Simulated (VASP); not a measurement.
Here is a VASP 6.6.1 calculation.

The input INCAR:

```
SYSTEM = AgI
ALGO     = Normal         ! electronic algorithm
EDIFF    = 1E-7           ! SCF threshold, eV
ENCUT    = 520            ! plane-wave cutoff, eV
GGA      = PE             ! functional
ISIF     = 2              ! what is computed and relaxed
ISMEAR   = -1             ! smearing method
LASPH    = .True.         ! aspherical terms in the spheres
LCHARG   = .True.         ! write CHGCAR
LELF     = .True.         ! ELF
LREAL    = .False.        ! projectors in reciprocal space
LVHAR    = .True.       
LWAVE    = .False.        ! write WAVECAR
NBANDS   = 26             ! bands
NELM     = 80             ! most SCF steps
PREC     = Accurate       ! precision mode
SIGMA    = 0.05           ! smearing width, eV
```

File KPOINTS:

```
k-points
0
Gamma
  6 6 4
  0 0 0
```

File POSCAR:

```
AgI
1.0
    4.4713877300      0.0000000000      0.0000000000
    0.0000000000      4.4713877300      0.0000000000
    0.0000000000      0.0000000000      6.6454011000
I Ag
2 2
Direct
    0.5000000000      0.0000000000      0.2791832400
    0.0000000000      0.5000000000      0.7208167600
    0.5000000000      0.5000000000      0.0000000000
    0.0000000000      0.0000000000      0.0000000000
```

Potentials or basis: VASP PAW PBE potentials, release 64 (I, Ag).

Command:

```bash
$ cat potpaw_PBE.64/I/POTCAR potpaw_PBE.64/Ag/POTCAR > POTCAR
$ mpirun -np 1 vasp_std > vasp.out
```

(1) Predict the pressure.

(2) What does it give for the band gap on the k mesh?

(3) What does it give for the largest force?

## Answers

(1) 0.6 GPa.

(2) 1.48 eV, direct.

(3) 0.003 eV/Å.

Caveat: spin-orbit coupling is left out, which moves the levels of the heavy elements; this functional lacks dispersion, which binds the layers, so the pressure and a relaxed spacing across them are unreliable.

Run time: the PBE single point behind this (4 atoms in its input) took 56 s on one MPI rank of Intel Xeon Platinum 8488C (Sapphire Rapids). The host was shared, so the time is rough.
